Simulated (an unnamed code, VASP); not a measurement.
This is a calculation of Li2S for VASP 6.6.1.

Contents of INCAR:

```
PREC     = Accurate       # precision mode
ENCUT    = 520            # plane-wave cutoff, eV
EDIFF    = 1E-7           # SCF threshold, eV
ISMEAR   = -1             # smearing method
SIGMA    = 0.05           # smearing width, eV
LREAL    = F              # projectors in reciprocal space
LASPH    = T              # aspherical terms in the spheres
NELM     = 80             # most SCF steps
ALGO     = Normal         # electronic algorithm
ISIF     = 2              # what is computed and relaxed
LWAVE    = F              # write WAVECAR
LCHARG   = F              # write CHGCAR
GGA      = PE             # functional
NBANDS   = 13             # bands
```

File KPOINTS:

```
Automatic mesh
0
Gamma
  8 8 8
```

Contents of POSCAR:

```
Li2S
1.0
    0.0000000000      2.8445000000      2.8445000000
    2.8445000000      0.0000000000      2.8445000000
    2.8445000000      2.8445000000      0.0000000000
S Li
1 2
Direct
    0.0003060000     -0.0040200000      0.0157190000
    0.7373520000      0.7486700000      0.7492460000
    0.2484760000      0.2582590000      0.2447940000
```

Potentials or basis: VASP PAW PBE potentials, release 64 (S, Li_sv).

Run with:

```console
$ cat potpaw_PBE.64/S/POTCAR potpaw_PBE.64/Li_sv/POTCAR > POTCAR
$ mpirun -np 1 vasp_std > vasp.out
```

Task: Set up the same calculation for the unnamed code. Potentials there: unnamed-code PAW.

Result: As run (the cutoff follows the program's own potentials):

input.yaml

```yaml
crystal:
  lattice:
    - [0.0, 2.8445, 2.8445]
    - [2.8445, 0.0, 2.8445]
    - [2.8445, 2.8445, 0.0]
  atoms:
    - { symbol: S, position: [0.000306, -0.00402, 0.015719] }
    - { symbol: Li, position: [0.737352, 0.74867, 0.749246] }
    - { symbol: Li, position: [0.248476, 0.258259, 0.244794] }
hamiltonian:
  xc: pbe
  pseudopotentials: { kind: paw }
kpoints:
  mp_grid: { grid: [8, 8, 8] }
scf:
  occupations: { method: fermi_dirac, width: 0.05 }
output:
  forces: true
  stress: true
  eigenvalues: true
```

Potentials or basis: unnamed-code PAW.

Run with:

```console
$ dft run input.yaml --threads 1 --pin off --max-ram 3584MiB --backend cpu --events-out ev --progress --plain --runs-dir out
```

Both were run:

|  | VASP | unnamed code | unnamed code less VASP |
| --- | --- | --- | --- |
| gap on the k mesh at the Fermi level (eV) | 3.33 | 3.34 | +0.002 |
| least direct gap on the mesh (eV) | 4.25 | 4.24 | -0.010 |
| rms of the force components (eV/Å) | 0.126 | 0.125 | -0.0011 |

Atom by atom the forces differ by 0.001 eV/Å (rms over components). The functional is the same, so the differences come from potentials, cutoffs and numerics.

 A k mesh can miss the band edges.

Cost of the runs:

- unnamed code: 8.9 s of wall time on 1 thread of an Intel Xeon at 2.3 GHz, started by `dft run input.yaml --threads 1 --pin off --max-ram 3584MiB --backend cpu --events-out ev --progress --plain --runs-dir out`.

Each time is that of a single run on a host shared with other jobs, which can slow it. A time includes anything else that the run computed. The unnamed code was a development build. These times show the scale of the cost.
